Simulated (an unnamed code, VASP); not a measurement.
# BaO: VASP beside the unnamed code

The input INCAR:

```
ALGO = Normal
EDIFF = 1E-6
ENCUT = 520
GGA = PE
ISIF = 2
ISMEAR = 0
LASPH = T
LCHARG = T
LELF = T
LREAL = F
LVHAR = T
LWAVE = F
NBANDS = 24
NELM = 80
PREC = Accurate
SIGMA = 0.1
```

Contents of KPOINTS:

```
k-points
0
Gamma
  6 6 4
```

The input POSCAR:

```
BaO
1.0
    3.5891762999      0.0000000000      0.0000000000
   -1.7945881500      3.1083178544      0.0000000000
    0.0000000000      0.0000000000      6.3776461057
Ba O
2 2
Direct
    0.3333333300      0.6666666700      0.2500000000
    0.6666666700      0.3333333300      0.7500000000
    0.0000000000      0.0000000000      0.0000000000
    0.0000000000      0.0000000000      0.5000000000
```

Input for the unnamed code:

```yaml
crystal:
  lattice:
    - [3.5891762999, 0.0, 0.0]
    - [-1.79458815, 3.1083178544, 0.0]
    - [0.0, 0.0, 6.3776461057]
  atoms:
    - { symbol: Ba, position: [0.33333333, 0.66666667, 0.25] }
    - { symbol: Ba, position: [0.66666667, 0.33333333, 0.75] }
    - { symbol: O, position: [0.0, 0.0, 0.0] }
    - { symbol: O, position: [0.0, 0.0, 0.5] }
basis:
  ecutwfc: 420
kpoints:
  mp_grid: { grid: [6, 6, 4] }
hamiltonian:
  xc: pbe
scf:
  occupations: { method: gaussian, width: 0.1 }
output:
  forces: true
  stress: true
  eigenvalues: true
```

Alike in both runs: task single point; functional PBE; k mesh 6 × 6 × 4; occupations gaussian, width 0.1 eV; no spin polarisation.

|  | VASP | unnamed code |
| --- | --- | --- |
| version | VASP 6.6.1 | unnamed code |
| potentials or method | VASP PAW PBE potentials, release 64 (Ba_sv, O) | scalar-relativistic, plane waves, PAW |
| plane-wave cutoff (eV) | 520 | 420 |
| valence electrons in the cell | 32 | 32 |

|  | VASP | unnamed code | unnamed code less VASP |
| --- | --- | --- | --- |
| gap on the k mesh at the Fermi level (eV) | 2.25 | 2.38 | +0.130 |
| least direct gap on the mesh (eV) | 2.28 | 2.42 | +0.140 |
| pressure (GPa) | 18.7 | 15.5 | -3.24 |
| largest component of the traceless stress (GPa) | 0.70 | 0.61 | -0.098 |

Caveats: so large a pressure means that the cell lies far from this level's equilibrium, or that cutoff or potentials fall short (VASP); spin-orbit coupling is left out, which moves the levels of the heavy elements. A k mesh can miss the band edges.

Time and hardware:

|  | VASP | unnamed code |
| --- | --- | --- |
| wall time | not given | 0.82 s |
| run on | 1 core | 1 thread |
| processor | AMD EPYC 7R43 (Zen 3) | not recorded |
| launch command | `mpirun -np 1 vasp_std > vasp.out` | `dft run input.yaml --threads 1 --pin off --max-ram 1331MiB --backend cpu --events-out ev --progress --plain --runs-dir out` |

Each time is that of a single run on a host shared with other jobs, which can slow it. A time includes anything else that the run computed. The unnamed code was a development build. These times show the scale of the cost.
